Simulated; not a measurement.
**Calculated ⁴⁷Ti NMR of the central transition for TiZnH₁₂O₆F₆**

Cell: a Materials Project structure (computed, not necessarily an observed phase), atoms as given.

```
Ti Zn H O F
1.0
     4.83030    2.78878    3.38084
    -4.83030    2.78878    3.38084
     0.00000   -5.57755    3.38084
Ti Zn H O F
1 1 12 6 6
Direct
  0.50000 0.50000 0.50000
  0.00000 0.00000 0.00000
  0.04491 0.39364 0.21198
  0.19634 0.68010 0.82971
  0.17029 0.80366 0.31990
  0.21198 0.04491 0.39364
  0.31990 0.17029 0.80366
  0.39364 0.21198 0.04491
  0.60636 0.78802 0.95509
  0.68010 0.82971 0.19634
  0.78802 0.95509 0.60636
  0.82971 0.19634 0.68010
  0.80366 0.31990 0.17029
  0.95509 0.60636 0.78802
  0.06075 0.70321 0.87564
  0.12437 0.93925 0.29679
  0.29679 0.12437 0.93925
  0.70321 0.87564 0.06075
  0.87564 0.06075 0.70321
  0.93925 0.29679 0.12437
  0.24506 0.55885 0.36565
  0.36565 0.24506 0.55885
  0.44115 0.63435 0.75494
  0.55885 0.36565 0.24506
  0.63435 0.75494 0.44115
  0.75494 0.44115 0.63435
```

Sites (sets of like atoms) are named by element and the number of their first atom in this list.

The numbers come from a DFT calculation (r2SCAN, plane waves and PAW, scalar-relativistic, 500 eV cutoff, Γ-centred 3×3×3 k-points, Fermi–Dirac smearing 0.02 eV).

⁴⁷Ti has I = 5/2 and Q = 302.0 mb (Pyykkö 2018); at 9.4 T its Larmor frequency is ν₀ = 22.6 MHz. Only the quadrupole interaction is simulated: positions count from each site's isotropic chemical shift, and shift anisotropy, dipolar and J coupling are left out.

Simulated pattern of one Ti site (static powder, Gaussian broadening 3 kHz):

offset (kHz), height and a bar:
```
   -34.75          2 
   -33.33         21 ######
   -31.90         72 #####################
   -30.47        100 ##############################
   -29.04         82 #########################
   -27.61         63 ###################
   -26.18         52 ###############
   -24.75         46 ##############
   -23.33         43 ############
   -21.90         40 ############
   -20.47         37 ###########
   -19.04         36 ##########
   -17.61         34 ##########
   -16.18         33 ##########
   -14.75         32 #########
   -13.33         32 #########
   -11.90         31 #########
   -10.47         30 #########
    -9.04         30 #########
    -7.61         30 #########
    -6.18         30 #########
    -4.75         30 #########
    -3.33         29 ########
    -1.90         29 ########
    -0.47         27 ########
     0.96         25 #######
     2.39         24 #######
     3.82         24 #######
     5.25         25 #######
     6.67         27 ########
     8.10         28 ########
     9.53         30 #########
    10.96         33 ##########
    12.39         37 ###########
    13.82         44 #############
    15.25         58 #################
    16.67         71 #####################
    18.10         51 ###############
    19.53         15 ####
    20.96          2
```

Question: Which |C_Q| and η does the pattern imply?

Answer: The pattern spans 49.3 kHz before broadening and its centre of gravity is at -9.46 kHz, which fixes P_Q; the places of the horns and steps fix η. That gives P_Q = 5.97 MHz, |C_Q| = 5.97 MHz and η = 0.00. The sign of C_Q can't be read from the pattern.

An axis of threefold or higher order runs through Ti, so V_zz lies along it and η is zero.

At this cell the principal stresses reach 5 GPa in size with r2SCAN, which can matter for small gradients. The largest force is 0.6 eV/Å, so the atoms aren't at the calculated equilibrium and relaxing them would move these values.

The run behind this (26 atoms in its input) took 21 s (wall time) on one thread of Intel Xeon 6975P-C (Granite Rapids). The command was `dft run input.yaml --threads 1 --pin off --max-ram 2560MiB --backend cpu --events-out ev --progress --plain --runs-dir out`. The host was shared, and the program was a development build.
